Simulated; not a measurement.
# How much do the gradients of Li₈CeO₆ depend on the method?

Cell: a computed structure from the Materials Project (it need not be an observed phase), atoms as given.

Space group R-3:H (No. 148); a = 5.5673, c = 16.0345 Å, γ = 120.00°.

| site | Wyckoff | site symmetry | x | y | z |
| --- | --- | --- | --- | --- | --- |
| Li1 | 6c | 3. | 0.0000 | 0.0000 | 0.3549 |
| Li2 | 18f | 1 | 0.9613 | 0.3152 | 0.5425 |
| Ce | 3a | -3. | 0.0000 | 0.0000 | 0.0000 |
| O | 18f | 1 | 0.6611 | 0.9792 | 0.5808 |

One atom of each set is listed; the run and its k-mesh use a cell of 15 atoms with edges of 6.24, 6.24, 6.24 Å.

First run. Level of theory: DFT, PBE, plane waves and PAW, scalar-relativistic, 420 eV cutoff, Γ-centred 5×5×5 k-points, Fermi–Dirac smearing 0.02 eV.

```
site  V_zz (10²¹ V/m²)     η
 Li1             0.066  0.00
 Li2             -0.12  0.59
  Ce            -11.63  0.00
   O             -1.64  0.32
```

Second run. The same atoms and settings, except that the functional is r2SCAN and the cutoff is 500 eV.

Q: What does the second run give?

A: 

```csv
site,V_zz,η,change of V_zz
Li1,0.063,0.00,0.00
Li2,-0.12,0.64,0.00
Ce,-11.79,0.00,-0.16
O,-1.69,0.33,-0.05
```

The largest change of V_zz is on Ce, from -11.63 to -11.79. In per cent, |V_zz| changes by +1 on Ce, +3 on O (all sites that start above 0.5).

Without spin–orbit coupling the gradients at and beside Ce can be off by some per cent, at some sites by more. With these PAW files V_zz is typically within 2 to 3 % of all-electron values, but misses above 10 % occur on Li.

Cost: of two timed runs behind this (inputs of 15 atoms), the shorter took 16 s of wall time and the longer 65 s, on one thread of Arm Neoverse V2. Launch command: `dft run input.yaml --threads 1 --pin off --max-ram 2560MiB --backend cpu --events-out ev --progress --plain --runs-dir out`. The hosts were shared with other jobs. The program was a development build.
